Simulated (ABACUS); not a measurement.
K2S: single point with PBEsol

K2S:

```
CELL_PARAMETERS angstrom
0.00000 3.70694 3.70694
3.70694 0.00000 3.70694
3.70694 3.70694 0.00000
ATOMIC_POSITIONS crystal
K 0.25000 0.25000 0.25000
K 0.75000 0.75000 0.75000
S 0.00000 0.00000 0.00000
```

The cell is a database's computed one.

```yaml
Program: ABACUS 3.10.1
Task: single point
Functional: PBEsol
Potentials_or_basis: SPMS ONCV 1.0 PBE
Cutoff: 1007 eV
Density_cutoff: 4027 eV
Basis: plane waves
k_mesh: 5 × 5 × 5
Occupations: fermi-dirac, width 0.05 eV
Spin: no spin polarisation
Radial_cutoff_of_the_potentials_pseudo_rcut: 7 bohr
SCF_threshold_on_the_density: 1e-08
Max_SCF_steps: 100
Eigensolver: dav
Mixing: broyden
Mixing_share: 0.7
Symmetry_key: 1
Bands: 22
```

| Quantity | Value |
| --- | --- |
| Pressure | -0.6 GPa |
| Band gap on the k mesh | 2.28 eV, indirect (least direct gap 2.47 eV) |

Levels at points of the mesh, in eV from the valence-band top:
| k point | band 8 | band 9 | band 10 | band 11 | band 12 | band 13 | band 14 | band 15 | band 16 | band 17 |
| --- | --- | --- | --- | --- | --- | --- | --- | --- | --- | --- |
| (0.00, 0.00, 0.00) | -12.45 | -9.59 | -0.19 | -0.19 | -0.19 | 2.28 | 5.43 | 5.43 | 7.45 | 7.45 |

Run time: 10 s on 4 MPI ranks on Intel(R) Xeon(R) 6975P-C (Granite Rapids), with other jobs on the host, peak memory 0.56 GiB a rank.

Caveat: the potentials were made for another functional, which shifts forces and pressure; an odd mesh through Γ misses points on the zone boundary, where band edges often lie. PBEsol gaps usually lie below the measured ones, often by a third to a half.
